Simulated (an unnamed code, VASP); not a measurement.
Two plane-wave programs on HfS

INCAR

```
SYSTEM = HfS
  PREC = Accurate
  ENCUT = 520
  EDIFF = 1E-6
  ISMEAR = 0
  SIGMA = 0.1
  LREAL = .False.
  LASPH = .True.
  NELM = 100
  ALGO = Normal
  ISIF = 2
  LWAVE = .False.
  LCHARG = .True.
  GGA = CA
  LELF = .True.
  LVHAR = .True.
  NBANDS = 15
```

KPOINTS

```
Automatic mesh
0
Gamma
  15 15 12
  0 0 0
```

The input POSCAR:

```
HfS
1.0
    3.2892933940      0.0000000000      0.0000000000
   -1.6446466970      2.8486116397      0.0000000000
    0.0000000000      0.0000000000      3.3320857053
Hf S
1 1
Direct
    0.0000000000      0.0000000000      0.0000000000
    0.6666666700      0.3333333300      0.5000000000
```

Input for the unnamed code:

```yaml
crystal:
  lattice:
    - [3.289293394, 0.0, 0.0]
    - [-1.644646697, 2.8486116397, 0.0]
    - [0.0, 0.0, 3.3320857053]
  atoms:
    - { symbol: Hf, position: [0.0, 0.0, 0.0] }
    - { symbol: S, position: [0.66666667, 0.33333333, 0.5] }
basis:
  ecutwfc: 420
kpoints:
  mp_grid: { grid: [15, 15, 12] }
hamiltonian:
  xc: lda
scf:
  occupations: { method: gaussian, width: 0.1 }
output:
  forces: true
  stress: true
  eigenvalues: true
```

Alike in both runs: task single point; functional LDA; k mesh 15 × 15 × 12; occupations gaussian, width 0.1 eV; no spin polarisation.

|  | VASP | unnamed code |
| --- | --- | --- |
| version | VASP 6.6.1 | unnamed code |
| potentials or method | VASP PAW LDA potentials, release 64 (Hf_pv, S) | scalar-relativistic, plane waves, PAW |
| plane-wave cutoff (eV) | 520 | 420 |
| valence electrons in the cell | 16 | 32 |

|  | VASP | unnamed code | unnamed code less VASP |
| --- | --- | --- | --- |
| gap on the k mesh at the Fermi level (eV) | none | none | - |
| pressure (GPa) | 8.0 | 7.9 | -0.10 |
| largest component of the traceless stress (GPa) | 0.92 | 0.91 | -0.012 |

A gap of «none» marks a metal or a gap that the smearing closes. The two sets of potentials don't hold the same shells in valence.

Spin-orbit coupling is left out, which matters for the levels of Hf.
